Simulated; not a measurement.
YTe (Fm-3m)

These are results of an electronic-structure code, DFT PBE, scalar-relativistic, plane waves, PAW, not measurements.

Plane waves to 420 eV, a k mesh through Γ of 12×12×12 on the computed 2-atom cell and Gaussian smearing (0.10 eV); no spin polarisation.

The structure is relaxed at this level of theory with its symmetry kept. Whether it is the stable form of this composition wasn't checked.

```xyz
2
Lattice="0.0000 3.0840 3.0840 3.0840 0.0000 3.0840 3.0840 3.0840 0.0000" Properties=species:S:1:pos:R:3 pbc="T T T"
Y     0.0000    0.0000    0.0000
Te    3.0840    3.0840    3.0840
```

- Space group: Fm-3m (No. 225)
- Volume per atom: 197.9 bohr³
- Formation energy from the elements' standard states (uncorrected): -1.322 eV/atom
- Kohn–Sham band gap: none (metal)
- Density of states at the Fermi level: 1.23 states/eV per cell
- Löwdin character within 0.5 eV of the Fermi level: Y 4d 83 %, Te 5p 7 %, unprojected 6 %
- Bulk modulus: 62 GPa
- Its pressure derivative: 4.3
- Bader charges (e): Y (1 in the cell) 1.53, Te (1 in the cell) -1.53

Spin-orbit coupling is left out, which matters for the bands of heavy elements.

Cost: 11 of the runs behind this (inputs of 2 to 3 atoms) needed 3.5 to 21 s of wall time each (median 4.7 s), on 1 to 2 threads of Arm Neoverse V1 or Arm Neoverse V2 (where recorded). Some hosts were shared, so the times are rough. The program was a development build.
